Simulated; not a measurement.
**SbAs under changes of volume**

One of the cells (25.347 Å³/atom); the others are scaled copies at fixed shape and fractional positions:

```
CELL_PARAMETERS angstrom
2.01275 1.16206 3.61233
-2.01275 1.16206 3.61233
0.00000 -2.32412 3.61233
ATOMIC_POSITIONS crystal
Sb 0.50000 0.50000 0.50000
As 0.00000 0.00000 0.00000
```

Measurements of this composition are mostly on another form, of space group No. 160.

```yaml
Program: an electronic-structure code
Functional: PBE
Potentials_or_basis: built-in PAW
Cutoff: "420 eV (not typed: the program's choice for these potentials)"
k_mesh: 8 × 8 × 8
Occupations: fermi-dirac, width 0.05 eV
Spin: no spin polarisation
```

```tsv
volume (Å³/atom)	energy over the lowest point (meV/atom)	pressure (GPa)
23.826	?	?
24.333	2.38	1.5
24.840	0.00	0.1
25.347	1.98	-1.2
25.854	7.83	-2.4
26.361	17.10	-3.4
26.868	29.42	-4.3
```

Problem. What does the run at 23.826 Å³/atom give?

Solution. Energy over the lowest point 9.68 meV/atom; pressure 3.2 GPa.

Worked out: A Birch-Murnaghan fit of order 3 (a polynomial in V^(-2/3)) to the other rows has its minimum at 24.85 Å³/atom with B0 = V·E''(V) = 67 GPa and B' = 4.9 at fixed shape and positions, which overstates the stiffness. It gives 9.67 meV/atom at 23.826 Å³/atom, against the run's 9.68, and -dE/dV = 3.1 GPa, against 3.2.

Energies are extrapolated to zero smearing.

Run times: 7 timed runs behind this (PBE single point; inputs of 2 atoms) took 3 to 6 s of wall time each (median 4.1 s), on one thread of Intel Xeon at 2.3 GHz. Launch command: `dft run input.yaml --threads 1 --pin off --max-ram 3584MiB --backend cpu --events-out ev --progress --plain --runs-dir out`. The hosts were shared, and the program was a development build.
